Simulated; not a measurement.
## How far is PAW off for NbGa$_{3}$?

```xyz
4
Lattice="-1.8965 1.8965 4.3525 1.8965 -1.8965 4.3525 1.8965 1.8965 -4.3525" Properties=species:S:1:pos:R:3 pbc="T T T"
Nb    0.0000    0.0000    0.0000
Ga    0.0000    0.0000    4.3525
Ga    0.0000    1.8965    2.1762
Ga    1.8965    0.0000    2.1762
```

Atom numbers follow the list: Nb1, Ga2, Ga3, Ga4.

Structure: COD 8107412, as refined from experiment and not relaxed.

Methods: DFT, PBE, PAW with the program's default frozen-core files, scalar-relativistic; DFT, PBE, all-electron PAW with datasets made for the crystal, scalar-relativistic; DFT, PBE, all-electron LAPW, scalar-relativistic.

For PAW: a Γ-centred 14×14×14 k mesh, Fermi–Dirac smearing of 0.05 eV, cutoff 420 eV, no spin polarisation. The crystal-made all-electron datasets (AE datasets) take a cutoff of 260 eV at this cell. LAPW targets a basis error of 0.5 meV/atom. The runs share mesh, smearing and spin set-up. Plane-wave (PAW) pressures include the program's estimate of the Pulay term.

Stress and pressure are positive in compression.

No spin–orbit coupling: at heavy atoms the gradients can be off by tens of per cent for that reason.

In a metal, gradients converge slowly with the k mesh: the values move by tens of per cent from one mesh to another, at times in sign, so only the comparison on one mesh counts.

Levels count from the Fermi level.

```csv
quantity,PAW,AE datasets,LAPW
pressure (GPa),3.60,3.64,3.64
stress xx (GPa),3.51,3.55,3.55
stress zz (GPa),3.78,3.81,3.81
highest filled level at Γ (eV),-0.251,-0.248,-0.248
lowest empty level at Γ (eV),0.356,0.356,0.356
field gradient Vzz at Nb1 (10²¹ V/m²),-6.81,-6.87,–
field gradient Vzz at Ga2 (10²¹ V/m²),11.97,11.99,–
field gradient Vzz at Ga3 (10²¹ V/m²),-2.60,-2.62,–
```

PAW's pressure differs from the LAPW value by -0.04 GPa. Datasets made for the crystal and LAPW share parts of one code, so their agreement isn't an independent check.

Cost: 3 timed runs behind this (inputs of 4 atoms) needed 74 s to 6.4 min of wall time each, on one thread of Arm Neoverse V1. Launch command: `dft run input.yaml --threads 1 --pin off --max-ram 4096MiB --backend cpu --events-out ev --progress --plain --runs-dir out`. The hosts were shared, so the times are rough. The program was a development build.
